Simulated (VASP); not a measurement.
Wanted: the native input for a VASP 6.6.1 run.

```
Task                   : relaxation of cell and atoms
Functional             : LDA
Potentials or basis    : VASP PAW LDA potentials, release 64 (In_d, As)
Cutoff                 : 600 eV
k mesh                 : 9 × 9 × 5
Occupations            : gaussian, width 0.03 eV
Spin                   : no spin polarisation
Further INCAR settings : ALGO = Normal; EDIFF = 1e-06; IBRION = 2; EDIFFG = -0.01; NSW = 90; ISIF = 3
```

The structure of InAs lies in POSCAR:

```
InAs
1.0
    4.3113997005      0.0000000000      0.0000000000
   -2.1556998503      3.7337816665      0.0000000000
    0.0000000000      0.0000000000      7.0887855800
In As
2 2
Direct
    0.6666666700      0.3333333300      0.5005881400
    0.3333333300      0.6666666700      0.0005881400
    0.6666666700      0.3333333300      0.8749118600
    0.3333333300      0.6666666700      0.3749118600
```

Measurements of this composition are mostly on another form, of space group No. 216.

These files were run (other wordings do the same):

INCAR

```
PREC = Accurate ; ENCUT = 600
EDIFF = 1E-6 ; ISMEAR = 0
SIGMA = 0.03 ; LREAL = False
LASPH = True ; NELM = 80
ALGO = Normal ; ISIF = 3
LWAVE = False ; LCHARG = False
IBRION = 2 ; NSW = 90
EDIFFG = -0.01
```

KPOINTS

```
regular mesh
0
Gamma
  9 9 5
```

Potentials or basis: VASP PAW LDA potentials, release 64 (In_d, As).

Run with:

```console
$ cat potpaw_LDA.64/In_d/POTCAR potpaw_LDA.64/As/POTCAR > POTCAR
$ mpirun -np 1 vasp_std > vasp.out
```

Results of the run:

```yaml
Relaxed_volume: 27.42 Å³/atom
Relaxed_cell: a = 4.255 Å, b = 4.255 Å, c = 6.995 Å, α = 90.00°, β = 90.00°, γ = 120.00°
Space_group_after_relaxing_to_0.05_Å: P6_3mc (No. 186)
Energy_gained_by_relaxing: 7.8 meV/atom
Ionic_steps: 3
Pressure_after_relaxing: 0.0 GPa
Largest_force_after_relaxing: 0.006 eV/Å
Band_gap_on_the_k_mesh: none (metal or under the smearing width)
```

Caveat: this crystal is a semiconductor, whose small gap the functional closes, so the metal is an error of the method.

It took 7.8 min on 1 thread of AMD EPYC 7R43 64-Core Processor (Zen 3), on a shared host, peak memory 0.25 GiB.
